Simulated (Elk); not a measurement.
# TiPt (Pm-3m) in Elk: equation of state, part 2 of 2

Elk 11.2.3 (patched build). The steps go on from the part before.

## 8. Equation of state, PBE

No new run: the results of the series are fitted here.

What came out:

```
Equilibrium volume                      : 16.08 Å³/atom
Bulk modulus                            : 182 GPa
Pressure derivative of the bulk modulus : 4.5
```

Energy against volume, from the lowest point:
```
volume (Å³/atom)  energy (meV/atom)
          15.286              23.97
          15.611               7.58
          15.936               0.00
          16.261               0.27
          16.587               7.58
          16.912              21.25
          17.237              40.48
```

The run has no spin-orbit coupling, so splittings on Pt are missing.

Command: `OMP_NUM_THREADS=4 elk`.
